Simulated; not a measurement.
Wires are cut from relaxed bulk C (Fd-3m, 5.61 Å³/atom, gap on the mesh 4.07 eV); atoms and period are relaxed, and energies count from that bulk. Caps count from half an H2 molecule.

The calculation used an electronic-structure code, DFT PBEsol, scalar-relativistic, plane waves, PAW.

Plane waves to 420 eV, a k mesh through Γ of 1×1×9 on the computed 32-atom cell and Gaussian smearing (0.05 eV); no spin polarisation.

Start ([001] wire, 16 host atoms a period with H caps):

```
C H
1.0
    15.60000    0.00000    0.00000
     0.00000   15.90000    0.00000
     0.00000    0.00000    3.55381
C H
16 16
Direct
  0.32914 0.50000 0.50000
  0.55695 0.50000 0.50000
  0.38610 0.44412 0.25000
  0.61390 0.44412 0.25000
  0.55695 0.38824 0.00000
  0.55695 0.61176 0.00000
  0.38610 0.55588 0.75000
  0.61390 0.55588 0.75000
  0.44305 0.50000 0.00000
  0.67086 0.50000 0.00000
  0.50000 0.44412 0.75000
  0.50000 0.66763 0.75000
  0.44305 0.38824 0.50000
  0.44305 0.61176 0.50000
  0.50000 0.33237 0.25000
  0.50000 0.55588 0.25000
  0.28880 0.46042 0.67708
  0.28880 0.53958 0.32292
  0.34576 0.40454 0.07292
  0.65424 0.40454 0.42708
  0.59729 0.34867 0.82292
  0.59729 0.65133 0.17708
  0.34576 0.59546 0.92708
  0.65424 0.59546 0.57292
  0.71120 0.46042 0.82292
  0.71120 0.53958 0.17708
  0.54034 0.70721 0.57292
  0.45966 0.70721 0.92708
  0.40271 0.34867 0.67708
  0.40271 0.65133 0.32292
  0.54034 0.29279 0.42708
  0.45966 0.29279 0.07292
```

Task: Relax it.

Result: The free energy falls by 11 meV/atom.

* excess energy (eV per host atom): -0.251
* line energy (eV/Å): -1.098
* period (Å): 3.664
* gap on the mesh (eV): 3.85
* highest filled level or Fermi level under vacuum (eV): 4.70

Relaxed structure:
```
CELL_PARAMETERS angstrom
15.60000 0.00000 0.00000
0.00000 15.90000 0.00000
0.00000 0.00000 3.66368
ATOMIC_POSITIONS crystal
C 0.33066 0.50000 0.50000
C 0.55760 0.50000 0.50000
C 0.38695 0.44534 0.25653
C 0.61305 0.44534 0.24347
C 0.55572 0.38909 0.00653
C 0.55572 0.61091 0.99347
C 0.38695 0.55466 0.74347
C 0.61305 0.55466 0.75653
C 0.44240 0.50000 0.00000
C 0.66934 0.50000 0.00000
C 0.50000 0.44349 0.75000
C 0.50000 0.66614 0.75000
C 0.44428 0.38909 0.49347
C 0.44428 0.61091 0.50653
C 0.50000 0.33386 0.25000
C 0.50000 0.55651 0.25000
H 0.28796 0.45978 0.66513
H 0.28796 0.54022 0.33487
H 0.34538 0.40363 0.09313
H 0.65462 0.40363 0.40687
H 0.59822 0.34830 0.84313
H 0.59822 0.65170 0.15687
H 0.34538 0.59637 0.90687
H 0.65462 0.59637 0.59313
H 0.71204 0.45978 0.83487
H 0.71204 0.54022 0.16513
H 0.54099 0.70804 0.58486
H 0.45901 0.70804 0.91514
H 0.40178 0.34830 0.65687
H 0.40178 0.65170 0.34313
H 0.54099 0.29196 0.41514
H 0.45901 0.29196 0.08486
```

An odd mesh misses points on the zone edge, so a gap read on it can be too wide.

Each run keeps its start's symmetry and one magnetic start, so lower states can exist.

Time: 110 s on 4 threads of Arm Neoverse V2 (shared host), peak memory 1.6 GiB.